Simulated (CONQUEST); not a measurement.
## TiSe2 under changes of volume

One of the cells (21.671 Å³/atom); the others are scaled copies at fixed shape and fractional positions:

```
Se Ti
1.0
     3.53600    0.00000    0.00000
     0.00000    6.00400    0.00000
     0.00000    0.00000    6.12453
Se Ti
4 2
Direct
  0.00000 0.74480 0.33333
  0.50000 0.74480 0.83333
  0.00000 0.25520 0.66667
  0.50000 0.25520 0.16667
  0.00000 0.00000 0.00000
  0.50000 0.00000 0.50000
```

```yaml
Program: CONQUEST 1.3
Functional: PBEsol
Potentials_or_basis: PseudoDojo NC PBEsol, DZP, grid of 40 × 64 × 64 points
k_mesh: 8 × 5 × 5
Occupations: fermi-dirac, width 0.05 eV
Spin: no spin polarisation
```

| volume (Å³/atom) | energy over the lowest point (meV/atom) | pressure (GPa) | largest force (eV/Å) |
| --- | --- | --- | --- |
| 20.371 | 14.26 | 4.9 | 0.801 |
| 20.804 | ? | ? | ? |
| 21.237 | 0.00 | 0.6 | 0.339 |
| 21.671 | 0.88 | -1.2 | 0.126 |
| 22.104 | 6.47 | -2.9 | 0.076 |
| 22.538 | 16.20 | -4.3 | 0.257 |
| 22.971 | 29.58 | -5.6 | 0.437 |

Question: What does the run at 20.804 Å³/atom give?

Answer: Energy over the lowest point 4.30 meV/atom; pressure 2.6 GPa; largest force 0.559 eV/Å.

Worked out: A Birch-Murnaghan fit of order 3 (a polynomial in V^(-2/3)) to the other rows has its minimum at 21.37 Å³/atom with B0 = V·E''(V) = 91 GPa and B' = 4.5 at fixed shape and positions, which overstates the stiffness. It gives 4.23 meV/atom at 20.804 Å³/atom, against the run's 4.30, and -dE/dV = 2.6 GPa, against 2.6.

Energies are extrapolated to zero smearing.

Caveats: this functional lacks dispersion, which binds the layers, so the pressure and a relaxed spacing across them are unreliable; the basis of atomic orbitals isn't converged, which shifts pressures, moduli and gaps.

Run times: 7 timed runs behind this (PBEsol equation of state) took 2.7 to 2.8 min of wall time each (median 2.8 min), on one thread of Intel Xeon Platinum 8223CL (Skylake/Cascade Lake). Launch command: `OMP_NUM_THREADS=1 Conquest`. The hosts were shared with other jobs.
